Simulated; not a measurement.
A (100) slab of TaRu (P4/mmm (No. 123)), 8 planes, outer planes Ru (top) and Ta (bottom), with 8 atoms (Ta4Ru4) in a surface cell of A = 10.241 Å², as cut from the bulk:

```xyz
8
Lattice="3.0235 0.0000 0.0000 0.0000 3.3872 0.0000 0.0000 0.0000 25.5821" Properties=species:S:1:pos:R:3 pbc="T T T"
Ta    1.5117    1.6936    7.5000
Ru    0.0000    0.0000    9.0117
Ta    1.5117    1.6936   10.5235
Ru    0.0000    0.0000   12.0352
Ta    1.5117    1.6936   13.5469
Ru    0.0000    0.0000   15.0586
Ta    1.5117    1.6936   16.5704
Ru    0.0000    0.0000   18.0821
```

All numbers below come from DFT PBEsol, scalar-relativistic, plane waves, PAW. Settings: cutoff 420 eV, Γ-centred mesh 11×10×1 on the computed 8-atom cell, Gaussian smearing of 0.10 eV; no spin polarisation. A dipole correction removes the field between periodic images along c.

Against the same 8 atoms in the bulk, the slab as cut lies 4.400 eV higher and the relaxed slab 3.809 eV higher.

**Question.** Work out the surface energy before and after relaxation.

**Answer.** The slab has two faces, so γ = (E_slab − N·E_bulk)/(2A), the mean of both. As cut: 4.400/(2 × 10.241) = 0.2148 eV/Å², and 1 eV/Å² = 16.02 J/m², so γ = 3.44 J/m². Relaxed: 3.809/(2 × 10.241) = 0.1860 eV/Å² = 2.98 J/m². Relaxation recovers 13 % of the cost of cutting.

**Question.** What is the ideal work of this cut, per area?

**Answer.** Griffith's ideal work is 2γ: 6.88 J/m² if the new faces stay rigid, 5.96 J/m² if they relax. One thickness was run, 8 planes, so γ can still shift with it.

Wall time of the runs, where recorded: PBEsol cell relaxation (2 atoms), 78 s on one thread of Arm Neoverse N1; PBEsol single point (2 runs, 2 to 8 atoms), 15 s to 4.1 min each on one thread of Intel Xeon at 2.5 GHz (Skylake/Cascade Lake); PBEsol relaxation (8 atoms), 16 min on one thread of Intel Xeon at 2.5 GHz (Skylake/Cascade Lake). The times give a sense of scale, and aren't a controlled comparison. The hosts were shared with other jobs. The program was a development build.
